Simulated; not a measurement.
# NbRh (P4/mmm): band structure with HSEsol

Aim: the band structure of NbRh with HSEsol.

Everything below comes from runs of the program. Logs are shortened: lines on timing, memory, paths and dates and some standing lists are left out, and cuts for length are marked.

## Step 1: Starting point

Symmetry: P4/mmm, No. 123, tetragonal system. The conventional cell has a = 2.842 Å, b = 2.842 Å, c = 3.809 Å, α = 90.00°, β = 90.00°, γ = 90.00°. Rh (site symmetry 4/mmm) has 8 Nb at 2.77 Å and 4 Rh at 2.84 Å as nearest neighbours. Around Nb (site symmetry 4/mmm) lie 8 Rh at 2.77 Å and 4 Nb at 2.84 Å.

## Step 2: Band structure, HSEsol

input reads:

```
crystal:
  lattice:
    - [2.842, 0.0, 0.0]
    - [0.0, 2.842, 0.0]
    - [0.0, 0.0, 3.809]
  atoms:
    - { symbol: Rh, position: [0.5, 0.5, 0.5] }
    - { symbol: Nb, position: [0.0, 0.0, 0.0] }
hamiltonian:
  xc:
    exchange: hjs_pbesol
    correlation: pbesol
    exx: { coeff: 0.25, omega: 0.207 }
  pseudopotentials: { kind: paw }
kpoints:
  mp_grid: { grid: [5, 5, 4] }
  band_path:
    path:
      - [[0.0, 0.0, 0.0], [0.0, 0.5, 0.0], [0.5, 0.5, 0.0], [0.0, 0.0, 0.0], [0.0, 0.0, 0.5], [0.0, 0.5, 0.5], [0.5, 0.5, 0.5], [0.0, 0.0, 0.5]]
      - [[0.0, 0.5, 0.0], [0.0, 0.5, 0.5]]
      - [[0.5, 0.5, 0.0], [0.5, 0.5, 0.5]]
    npoints: 4
scf:
  occupations: { method: fermi_dirac, width: 0.05 }
  n_extra_bands: 6
output:
  forces: true
  stress: true
  eigenvalues: true
  fatbands: false
```

Potentials or basis: built-in PAW.

The log of the run:

```text
Warning: output.stress: scf.convergence.dr2_threshold = 1e-7 eV (the SCF's general default) is looser than the 2e-10 eV advised for a printed stress (1e-10 eV for each atom of the cell: 2). What an SCF threshold leaves in a stress goes as its square root, and in the free energy as the threshold itself, and one threshold admits the most on a small cell: of the crystals measured, under no hybrid functional and no lock of the moments, on runs that ended without the residual-converged pass, on stresses that held no estimate of that error, the worst erred by over 100 MPa in a component at 1e-7 eV an atom and by under 5 at 1e-10. Set scf.convergence.dr2_threshold to 2e-10 eV or tighter. The threshold is an SCF's pass mark: one that does not reach it within its budget of iterations ends unconverged, or closes short of it on a stop that the run arms, and scf.convergence.dr2_threshold's page says what that costs each kind of run
Warning: output.stress: scf.exx.energy_threshold = 1e-6 eV is looser than the 2e-8 eV advised for a stress under a hybrid functional (1e-8 eV for each atom of the cell: 2). Every SCF of the exchange loop can meet its threshold on dr2 while the loop round them stops early: no threshold on dr2 bounds what that leaves in the stress. Set scf.exx.energy_threshold to 2e-8 eV or tighter. The threshold is the loop's pass mark: a loop that does not reach it within its budget of cycles ends unconverged, and scf.exx.energy_threshold's page has the law
scf.n_extra_bands = 6 over 15 filled bands (N_el = 30.0): the run solves 21 bands
GPUs: using 1 of 1 available (devices: 1).
Engine: dft, x86_64-unknown-linux-gnu
Pseudopotentials: kind: paw
Pseudopotential: Rh, paw, valence charge 17, recommended cutoff 420 eV (normal), Rh.paw
Pseudopotential: Nb, paw, valence charge 13, recommended cutoff 420 eV (normal), Nb.paw
Functional definition: unnamed
  parameter a_1 = 0.25
  parameter omega_1 = 0.207/angstrom
  exchange = pbe_x(mu = 0.12345679012345678) + (-a_1)*hjs_pbesol_x_sr(omega_1) + a_1*exact_x_sr(omega_1)
  correlation = pbe_c(beta = 0.046)
device memory: the entry about to start is reckoned to put 0.5 GiB on a device that reports 60.7 GiB free (of which the cap on the GPU budget leaves the run 18.0 GiB)
GPU FFT provider: cuFFT
GPU libraries: cuBLAS 13.8.2, cuFFT 12.4.0, cuSOLVER 12.3.4
Crystal: 2 atoms, lattice volume = 30.765 Å³
Basis set: ecut = 420 eV, 617 PW (Γ), exchange–correlation on 40×40×54 points (8 copies of the dense FFT grid, shifted against one another)
Bands: 21, of which v1, the nominal top of the filled ones, is band 15 counted from 1 (14 counted from 0)
Symmetry: 16 space group operations
Space group: P4/mmm (ITA 123), of the structure as read, at distance tolerance 3.1e-5 Å
k-points: 18 of 100
Non-local potential: Rh, projectors of the file, l = 0: 3, l = 1: 2, l = 2: 2, l = 3: 1
Non-local potential: Nb, projectors of the file, l = 0: 3, l = 1: 2, l = 2: 2, l = 3: 1
PAW form: soft (Blöchl's): semilocal exchange-correlation on the pseudo side does not see the compensation charge
PAW frozen core: Rh, regenerated for the run's functional, and the local potential with it (the file was generated under x = pbe(κ = 0.804, μ = 0.2195149727645171), c = pbe(β = 0.06672455060314922))
PAW frozen core: Nb, regenerated for the run's functional, and the local potential with it (the file was generated under x = pbe(κ = 0.804, μ = 0.2195149727645171), c = pbe(β = 0.06672455060314922))
PAW one-centre angular grid: Rh, 590 points (default); XC on 64 Gauss nodes
PAW one-centre angular grid: Nb, 590 points (default); XC on 64 Gauss nodes
Initial density: superposition of atomic densities (neutral atoms: chi_scale 0, normalization atom), corrected by the library's trained network
Initial wavefunctions: pseudopotential atomic-orbital guess
GPU buffer pool allocated for 10800 grid points (all kernels)
GPU transforms: local potential and band sums: pruned to the plane-wave sphere, on 20×20×25
Functional: x = pbesol(κ = 0.804, μ = 0.12345679012345678), c = pbesol(β = 0.046), warm-up for x = hjs_pbesol + 0.25 (exact − hjs_pbesol) at short range (ω = 0.207 Å⁻¹), c = pbesol(β = 0.046)
SCF iter   1: F=—  HF=-10835.072723 eV  |F-HF|=—  |Δ(HF+E_count)|=         —  Δρ=1.13e-2  dr2=3.95e-2  ethr=1.77e-3  ⟨swp⟩=6.5  Hψ=1470  notcnv=0
[... 19 lines left out ...]
Frozen-core exchange: fock
iter 1 solved again at ethr=1.55e-3 eV; its pass at ethr=1.00e-1 eV (dr2=4.64e-1 eV) is discarded
SCF iter   1: F=—  HF=-10872.377222 eV  |F-HF|=—  |Δ(HF+E_count)|=         —  Δρ=2.62e-2  dr2=5.20e-1  ethr=1.55e-3  ⟨swp⟩=2.0  Hψ=1512  notcnv=0
preconditioner: auto → none  [insulator: Δε(μ)=0.215 eV  Ē_g=8.790 eV  σ=0.050 eV  W_gap=0.61  n_scr=6 (ndim 8)  ℏωp=25.0 eV  f_vac=0.000  D(μ)=0.90/eV (n_scr^D=6)]
SCF iter   2: F=—  HF=-10872.646316 eV  |F-HF|=—  |Δ(HF+E_count)|=   2.69e-1  Δρ=6.74e-2  dr2=2.65e0  ethr=1.55e-3  ⟨swp⟩=3.8  Hψ=994  notcnv=0  recentre
SCF iter   3: F=—  HF=-10872.299980 eV  |F-HF|=—  |Δ(HF+E_count)|=   3.46e-1  Δρ=6.33e-3  dr2=1.95e-2  ethr=1.55e-3  ⟨swp⟩=3.1  Hψ=958  notcnv=0
SCF iter   4: F=—  HF=-10872.296141 eV  |F-HF|=—  |Δ(HF+E_count)|=   3.84e-3  Δρ=1.71e-3  dr2=2.60e-3  ethr=5.70e-5  ⟨swp⟩=3.0  Hψ=892  notcnv=0
SCF iter   5: F=—  HF=-10872.304871 eV  |F-HF|=—  |Δ(HF+E_count)|=   8.73e-3  Δρ=2.57e-3  dr2=1.33e-3  ethr=3.56e-6  ⟨swp⟩=3.4  Hψ=888  notcnv=0
SCF iter   6: F=—  HF=-10872.304570 eV  |F-HF|=—  |Δ(HF+E_count)|=   3.01e-4  Δρ=9.05e-4  dr2=3.67e-4  ethr=3.56e-6  ⟨swp⟩=2.2  Hψ=659  notcnv=0
SCF iter   7: F=—  HF=-10872.304959 eV  |F-HF|=—  |Δ(HF+E_count)|=   3.89e-4  Δρ=7.44e-4  dr2=1.85e-4  ethr=8.64e-7  ⟨swp⟩=2.9  Hψ=689  notcnv=0
SCF iter   8: F=—  HF=-10872.304927 eV  |F-HF|=—  |Δ(HF+E_count)|=   3.22e-5  Δρ=1.02e-4  dr2=1.64e-5  ethr=5.27e-7  ⟨swp⟩=2.2  Hψ=658  notcnv=0
SCF iter   9: F=—  HF=-10872.304973 eV  |F-HF|=—  |Δ(HF+E_count)|=   4.62e-5  Δρ=3.20e-4  dr2=3.82e-5  ethr=2.31e-9  ⟨swp⟩=4.6  Hψ=1275  notcnv=0
SCF iter  10: F=-10872.304969 eV  HF=-10872.304974 eV  |F-HF|=4.86e-6  |Δ(HF+E_count)|=   1.02e-6  Δρ=1.31e-4  dr2=6.39e-6  ethr=2.31e-9  ⟨swp⟩=3.7  Hψ=945  notcnv=0
SCF 2 stopped early in 10 iterations: F = -10872.304969 eV  dr2 = 6.39e-6
hybrid outer 1: dexx = +1.127e-2 eV, tail = 3.46e-5 eV
GPU FFT provider: cuFFT
GPU libraries: cuBLAS 13.8.2, cuFFT 12.4.0, cuSOLVER 12.3.4
GPU buffer pool allocated for 10800 grid points (all kernels)
GPU transforms: local potential and band sums: pruned to the plane-wave sphere, on 20×20×25
Exchange kernel: α = 0.2500, screened, ω = 0.2070 Å⁻¹, Wigner–Seitz truncation, v(0) = 1030.9866 eV·Å³, q-mesh 5×5×4, nearest image of the exchange supercell L = 14.21 Å, pair-density grid 15×15×18, without the augmentation charges, whose exchange is taken in its separable form by FFT convolution over the k-point mesh (sized by the pseudopotential files, 20×20×27 at the most), smooth part of the exact exchange by density-matrix convolution in up to 1.36 GiB of GPU memory as planned if the GPU has room (build and FFT work areas not counted)
Frozen-core exchange: fock
SCF iter   1: F=—  HF=-10872.304902 eV  |F-HF|=—  |Δ(HF+E_count)|=         —  Δρ=9.38e-5  dr2=1.59e-6  ethr=5.76e-7  ⟨swp⟩=3.2  Hψ=826  notcnv=0
preconditioner: auto → none  [insulator: Δε(μ)=0.331 eV  Ē_g=8.598 eV  σ=0.050 eV  W_gap=0.78  n_scr=6 (ndim 8)  ℏωp=25.0 eV  f_vac=0.000  D(μ)=1.03/eV (n_scr^D=6)]
SCF iter   2: F=—  HF=-10872.304903 eV  |F-HF|=—  |Δ(HF+E_count)|=   9.49e-7  Δρ=9.00e-5  dr2=2.92e-6  ethr=4.61e-9  ⟨swp⟩=3.4  Hψ=868  notcnv=0
SCF iter   3: F=—  HF=-10872.304903 eV  |F-HF|=—  |Δ(HF+E_count)|=   1.89e-7  Δρ=5.33e-5  dr2=6.56e-7  ethr=4.61e-9  ⟨swp⟩=2.9  Hψ=725  notcnv=0
SCF iter   4: F=—  HF=-10872.304903 eV  |F-HF|=—  |Δ(HF+E_count)|=   1.31e-7  Δρ=1.55e-5  dr2=6.51e-8  ethr=2.11e-9  ⟨swp⟩=2.7  Hψ=672  notcnv=0
SCF iter   5: F=-10872.304903 eV  HF=-10872.304903 eV  |F-HF|=4.08e-9  |Δ(HF+E_count)|=   3.92e-9  Δρ=4.54e-6  dr2=4.96e-9  ethr=2.15e-10  ⟨swp⟩=3.4  Hψ=730  notcnv=0  defer=1
SCF 3 converged in 5 iterations: F = -10872.304903 eV  dr2 = 4.96e-9
  Residual-converged pass: ⟨swp⟩=3.0  Hψ=854  notcnv=0  max |occ|·‖R‖ = 2.4e-6 eV (tolerance 2.4e-6 eV)  dr2=5.07e-9  dr2_onsite=3.88e-10  max |Δocc| = 1.8e-12
hybrid outer 2: dexx = +1.224e-6 eV, tail = 3.14e-8 eV, Δε = 3.38e-3 eV (about 1.08e-4 eV left of the loop's levels)
device memory: the entry about to start is reckoned to put 0.4 GiB on a device that reports 60.7 GiB free (of which the cap on the GPU budget leaves the run 18.0 GiB)
NSCF: frozen V_eff on 39 k-points, pencils in batches of 32, up to order 96
hybrid SCF converged: 2 outer / 15 inner (+7 warm-up), last move |dexx| = 1.22e-6 eV, tail = 3.14e-8 eV
Stability not checked: this state was not tested for a lower state beside it, because the functional holds exact exchange (a hybrid, or Hartree-Fock), whose exchange loop this test does not read (fock_operator; see scf.lower_state_search)
Free energy (F): -10872.304903 eV
Frozen-core exchange: fock
Harris-Foulkes:  -10872.304903 eV  (|F-HF|=4.08e-9)
Internal energy: -10872.295899 eV  (E = F + TS)
E sigma→0 (E₀):  -10872.300401 eV
Entropy (-TS):   -0.009003 eV (-4.502 meV/atom)
Fermi energy:    20.540006 eV
--- Per-component energies (eV) ---
  E_band       = -216.713954
  E_kinetic    = 969.659569
  E_local      = -2363.266171  (includes V_loc(G=0)·N_el)
  E_nonlocal   = 473.546781
  E_hartree    = 818.923161
  E_xc         = -317.210034
  E_vxc        = -390.189837  (∫ρ·V_xc dr)
  E_exx        = -98.502189  (= α·E_x^exact, valence–valence)
  E_paw        = -6558.069092  (= ΣΔE_a)
  E_vpaw       = -347.305181  (= ΣTr[D̂ρ^β])
  E_aug_tail   = 0.000826  (compensation charges beyond the density's cutoff)
  E_ewald      = -3796.805736
  E_core_change = -0.573013  (= ΣΔE_core)
  E_smearing   = -0.009003  (= −TS)
  E_closure    = -0.000000  (closes the sum)
  Σ components = -10872.304903   (vs F -10872.304903, Δ=0.00e0)
--- Forces (eV/Å), atoms counted from 1 ---
  atom   1  Rh     0.00000000     0.00000000     0.00000000
  atom   2  Nb    -0.00000000     0.00000000     0.00000000
  max |Σ_I F_I| component: 3.94e-30 eV/Å
--- Stress (GPa, compression-positive) ---
       -4.014322       0.000000       0.000000
        0.000000      -4.014322       0.000000
        0.000000       0.000000      -4.178015
  P = ⅓ Tr σ = -4.0689 GPa (-40.689 kbar)
--- Band table (eV; the first three rows and the last of 18) ---
  k-point 0: bands = ["-62.5503", "-38.5048", "-29.1507", "-28.8993", "-28.8993", "-13.1324", "-12.5788", "-12.5788", "12.2737", "14.0043", "14.5065", "17.4807", "17.4807", "19.0721", "19.2225", "22.0147", "25.1762", "25.1762", "25.2221", "25.5433", "33.3004"]
  k-point 1: bands = ["-62.5501", "-38.5072", "-29.1420", "-28.8983", "-28.8983", "-13.2006", "-12.5836", "-12.5836", "13.2609", "14.5585", "14.9252", "17.8217", "17.8217", "18.4332", "19.1591", "20.6636", "23.5478", "23.8664", "23.8664", "25.3377", "35.6284"]
  k-point 2: bands = ["-62.5499", "-38.5097", "-29.1330", "-28.8974", "-28.8974", "-13.2682", "-12.5889", "-12.5889", "14.8457", "15.2733", "15.6085", "17.4137", "18.2695", "18.2695", "18.5444", "19.2502", "22.1979", "22.7033", "22.7033", "25.1315", "37.2835"]
  k-point 17: bands = ["-62.5099", "-38.2750", "-29.1253", "-29.1226", "-29.1032", "-13.4603", "-13.4578", "-12.9983", "15.5850", "16.0937", "16.4747", "17.0066", "17.5831", "17.7911", "18.8751", "21.3324", "23.6759", "25.4395", "29.3611", "29.3991", "31.3969"]
```

It took 28 s on 1 × NVIDIA H100 80GB HBM3 with 2 threads of AMD EPYC 7R13 (Zen 3), shared host; peak memory 1.9 GiB.

Results:

```yaml
Free_energy: -10872.3049 eV
Pressure: -4.1 GPa
Band_gap_on_the_k_mesh: none (metal or under the smearing width)
```

Levels at the corners of the path, in eV from the Fermi level:
| point | band 11 | band 12 | band 13 | band 14 | band 15 | band 16 | band 17 | band 18 | band 19 | band 20 |
| --- | --- | --- | --- | --- | --- | --- | --- | --- | --- | --- |
| Γ | -6.03 | -3.06 | -3.06 | -1.47 | -1.32 | 1.47 | 4.64 | 4.64 | 4.68 | 5.00 |
| X | -3.91 | -3.66 | -2.67 | -2.04 | -1.96 | -1.67 | 1.48 | 3.02 | 3.16 | 7.88 |
| M | -6.03 | -6.03 | 0.59 | 1.70 | 3.44 | 3.44 | 4.07 | 4.07 | 4.44 | 6.55 |
| Γ | -6.03 | -3.06 | -3.06 | -1.47 | -1.32 | 1.47 | 4.64 | 4.64 | 4.68 | 5.00 |
| Z | -4.93 | -3.13 | -2.27 | -2.27 | -2.00 | -1.29 | 1.66 | 2.16 | 2.16 | 4.59 |
| R | -3.46 | -3.19 | -3.11 | -0.57 | 0.85 | 1.23 | 1.37 | 3.61 | 4.60 | 4.81 |
| A | -4.13 | -4.13 | -2.45 | -2.45 | -1.74 | 0.68 | 3.27 | 6.58 | 9.56 | 11.01 |
| Z | -4.93 | -3.13 | -2.27 | -2.27 | -2.00 | -1.29 | 1.66 | 2.16 | 2.16 | 4.59 |
| X | -3.91 | -3.66 | -2.67 | -2.04 | -1.96 | -1.67 | 1.48 | 3.02 | 3.16 | 7.88 |
| R | -3.46 | -3.19 | -3.11 | -0.57 | 0.85 | 1.23 | 1.37 | 3.61 | 4.60 | 4.81 |
| M | -6.03 | -6.03 | 0.59 | 1.70 | 3.44 | 3.44 | 4.07 | 4.07 | 4.44 | 6.55 |
| A | -4.13 | -4.13 | -2.45 | -2.45 | -1.74 | 0.68 | 3.27 | 6.58 | 9.56 | 11.01 |

Caveat: the k mesh is coarse (spacing up to 0.44 Å⁻¹), so the values aren't converged, least of all with exact exchange; the PAW data sets come from PBE, with cores solved anew for the run's functional, which leaves a small shift of forces and pressure; the thresholds are loose for stress.
